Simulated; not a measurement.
GaSb:

```
CELL_PARAMETERS angstrom
0.00000 3.05900 3.05900
3.05900 0.00000 3.05900
3.05900 3.05900 0.00000
ATOMIC_POSITIONS crystal
Sb 0.75000 0.75000 0.75000
Ga 0.00000 0.00000 0.00000
```

Program: an electronic-structure code. Alike in all runs: cell as given. Hardware: 1 thread of Intel(R) Xeon(R) Processor @ 2.50GHz (Skylake/Cascade Lake), on a shared host.

Q: Order these runs on this cell by their wall time, lowest first.
A. task single point; level PBE; potentials or basis all-electron LAPW, scalar-relativistic; spin off; k mesh 8 × 8 × 8; cutoff (eV) 278; smearing gaussian 0.018 eV; basis error allowed 0.001 eV/atom; mesh quality not flagged
B. task band structure; level PBEsol; potentials or basis all-electron LAPW, relativistic spinors; spin SOC, no magnetisation; k mesh 6 × 6 × 6; cutoff (eV) 278; smearing fermi-dirac 0.05 eV; basis error allowed 0.001 eV/atom; mesh quality coarse
C. task band structure; level r2SCAN; potentials or basis all-electron LAPW, scalar-relativistic; spin off; k mesh 8 × 8 × 8; cutoff (eV) 278; smearing fermi-dirac 0.05 eV; basis error allowed 0.001 eV/atom; mesh quality not flagged
D. task single point; level PBE; potentials or basis all-electron LAPW, scalar-relativistic; spin off; k mesh 3 × 3 × 3; cutoff (eV) 236; smearing fermi-dirac 0.06 eV; basis error allowed 0.004 eV/atom; mesh quality coarse

A: D (5.2 s), A (29 s), C (67 s), B (170 s).

Caveats: some runs use coarse meshes; the k mesh is thin for a metal, which can move the energy by tens of meV per atom (some runs).

Not every run made on this cell is shown here.
